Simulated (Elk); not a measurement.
Runs of Elk 11.2.3 (patched build) on KI. Symmetry: Fm-3m, No. 225, cubic system. The conventional cell has a = 7.066 Å, b = 7.066 Å, c = 7.066 Å, α = 90.00°, β = 90.00°, γ = 90.00°. Around I (site symmetry m-3m) lie 6 K at 3.53 Å. K (site symmetry m-3m) has 6 I at 3.53 Å as nearest neighbours. 

| task | level | potentials or basis | muffin-tin radii | gmaxvr | lmaxapw | nxlo | lorbcnd | rgkmax | gap on the mesh (eV) | V0 of scaled cells (Å³/atom) | B0 (GPa) |
| --- | --- | --- | --- | --- | --- | --- | --- | --- | --- | --- | --- |
| equation of state | PBEsol | APW+lo converged | K 2.4, I 2.6 bohr | 20 | 10 | 2 | yes | 10 | - | 43.01 | 12 |
| single point | PBE | APW+lo | I 2.6, K 2.4 bohr | 14 | 9 | - | - | 8 | 3.98 | - | - |
| equation of state | PBEsol | APW+lo converged | I 2.6, K 2.4 bohr | 20 | 10 | 2 | yes | 10 | - | 43.01 | 12 |
| band structure | TB-mBJ | APW+lo | I 2.6, K 2.4 bohr | 14 | 9 | - | - | 8 | 5.84 | - | - |
| equation of state | PBE | APW+lo converged | I 2.6, K 2.4 bohr | 20 | 10 | 2 | yes | 10 | - | 46.32 | (a) |

Alike in all rows: no spin polarisation; cell as given; k mesh 7 × 7 × 7; smearing fermi-dirac 0.05 eV.

**Question.** Fill in the values left out.

**Answer.** (a) 11.

Caveats: spin-orbit coupling is left out, which moves the levels of the heavy elements (some runs); an odd mesh through Γ misses points on the zone boundary, where band edges often lie (some runs); this is a model potential without an energy functional, so only levels have meaning (some runs).

A k mesh can miss the band edges, and the runs leave out spin-orbit coupling on I.

Not every run made on this cell is shown here.

Wall-clock times with 2 atoms in the input: TB-mBJ band structure, 90 s on 4 threads; PBE single point (2 runs), 7.8 s to 3 min each on 4 threads; PBEsol single point, 5 min on 4 threads; PBEsol equation of state, 6.5 min on 2 threads. They ran on various AMD EPYC and Arm Neoverse processors. Launch command of the longest: `OMP_NUM_THREADS=2 elk`. This isn't a like-for-like benchmark. The hosts were shared, so the times are rough.
